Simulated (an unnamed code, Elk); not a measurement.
**Ca: computed DOS**

```cif
data_structure
_symmetry_space_group_name_H-M 'Im-3m'
_symmetry_Int_Tables_number 229
_cell_length_a 4.4800
_cell_length_b 4.4800
_cell_length_c 4.4800
_cell_angle_alpha 90.000
_cell_angle_beta 90.000
_cell_angle_gamma 90.000
_cell_volume 89.92
loop_
_atom_site_label
_atom_site_type_symbol
_atom_site_symmetry_multiplicity
_atom_site_Wyckoff_symbol
_atom_site_fract_x
_atom_site_fract_y
_atom_site_fract_z
_atom_site_occupancy
Ca1 Ca 2 a 0.00000 0.00000 0.00000 1
```

The runs use the primitive cell with vectors (-2.240, 2.240, 2.240), (2.240, -2.240, 2.240), (2.240, 2.240, -2.240) Å, to which the k mesh refers.

The cell is a measured one (Crystallography Open Database entry 9011034); the temperature and pressure of the measurement aren't taken into account, and nothing was relaxed. It was measured hot, at 740 K.

The calculation used DFT, PBE, all-electron APW+lo, Dirac cores, scalar-relativistic bands in Elk 11.2.3 with local patches.

Sampling and basis: a Γ-centred 9×9×9 k mesh, Fermi–Dirac smearing of 0.0816 eV, R·Kmax = 8 on the mean sphere radius, lmax = 10, no spin polarisation; local orbitals for empty d or f shells were added to the species files; the unnamed code's LAPW agrees with Elk's plain run of this crystal in finding no gap (where the two part, Elk's levels and gaps are left out).

(1) Which of the resolved shells contributes most within 0.3 eV of the Fermi level?

(2) Tabulate the density of states.

## Answers

(1) Ca d, with 20 % of all states there; Ca p follows with 4 %.

(2) States per eV and cell, averaged over 0.6 eV, from -4.4 to 5.3 eV, with energies (bin centres) from the Fermi level; empty bins are left out. The partial columns, the largest 4 alone, are parts inside the muffin-tin spheres by angular momentum, or the part between the spheres (interstitial), summed over atoms of an element.
| E (eV) | total | interstitial | Ca d | Ca s | Ca p |
| --- | --- | --- | --- | --- | --- |
| -4.2 | 0.01 | 0.01 | 0.00 | 0.00 | 0.00 |
| -3.6 | 0.12 | 0.11 | 0.00 | 0.01 | 0.00 |
| -3.0 | 0.25 | 0.22 | 0.00 | 0.02 | 0.00 |
| -2.4 | 0.36 | 0.32 | 0.01 | 0.03 | 0.01 |
| -1.9 | 0.49 | 0.42 | 0.02 | 0.04 | 0.01 |
| -1.3 | 0.71 | 0.60 | 0.05 | 0.04 | 0.02 |
| -0.7 | 0.92 | 0.74 | 0.11 | 0.04 | 0.03 |
| -0.1 | 1.04 | 0.80 | 0.19 | 0.01 | 0.04 |
| 0.5 | 1.85 | 1.31 | 0.47 | 0.01 | 0.06 |
| 1.0 | 1.89 | 1.10 | 0.75 | 0.01 | 0.03 |
| 1.6 | 2.10 | 1.05 | 1.02 | 0.01 | 0.02 |
| 2.2 | 1.11 | 0.50 | 0.58 | 0.01 | 0.01 |
| 2.8 | 2.52 | 0.91 | 1.58 | 0.01 | 0.02 |
| 3.3 | 4.94 | 1.45 | 3.43 | 0.03 | 0.03 |
| 3.9 | 1.80 | 0.48 | 1.27 | 0.03 | 0.02 |
| 4.5 | 1.19 | 0.41 | 0.70 | 0.05 | 0.02 |
| 5.1 | 1.37 | 0.58 | 0.65 | 0.11 | 0.03 |

Wall-clock times: unnamed code, 3.6 s on one thread (processor not recorded). The unnamed code was a development build.
